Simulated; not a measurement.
HfS: what symmetry allows forces and stress to be

```yaml
crystal:
  lattice:
    - [3.36042, 0.00000, 0.00000]
    - [-1.68021, 2.91021, 0.00000]
    - [0.00000, 0.00000, 3.50701]
  atoms:
    - { symbol: Hf, position: [0.00000, 0.00000, 0.99125] }
    - { symbol: S, position: [0.66667, 0.33333, 0.50875] }
```

These are results of an electronic-structure code, DFT PBEsol, scalar-relativistic, plane waves, PAW, not measurements.

Cutoff 420 eV; k points 12×12×10 on the computed 2-atom cell (Γ-centred); Gaussian smearing, width 0.10 eV; no spin polarisation.

This distorted cell has space group P3m1, with 6 operations.

Question: Without a calculation: in which directions can each atom feel a force?

Answer: A force must be left unchanged by every operation that keeps its atom in place, so it lies in the space that those operations leave fixed. Atoms that the group maps onto each other feel forces of one size.
```csv
atom,site symmetry,operations at the site,equivalent to atom,allowed force (Cartesian)
Hf1,3m.,6,1,"along (0.00, 0.00, 1.00)"
S2,3m.,6,2,"along (0.00, 0.00, 1.00)"
```

That leaves 2 independent force components of 6, tied by 1 condition that the forces sum to zero, so 1 remains. A relaxation in this cell that keeps the symmetry moves the atoms in these directions alone.

Question: And the stress tensor?

Answer: It must be invariant under the point group, which leaves 2 independent components: yz, xz, xy vanish; xx = yy.

Question: Do the computed values obey this?

Answer: Yes. Forces (eV/Å):
```
Hf1  0.000  0.000  0.490
S2   0.000  0.000 -0.490
```

Stress (GPa, compression positive, xx yy zz yz xz xy): -3.07 -3.07 -7.92 0.00 0.00 0.00. The program imposes the same operations on density, forces and stress, so this confirms the analysis and is no independent test of the calculation.

Spin–orbit coupling is left out, which can shift energies with elements as heavy as these.

Time and hardware: the PBEsol single point behind this (2 atoms in its input) took 14 s on one thread (processor not recorded). The program was a development build.
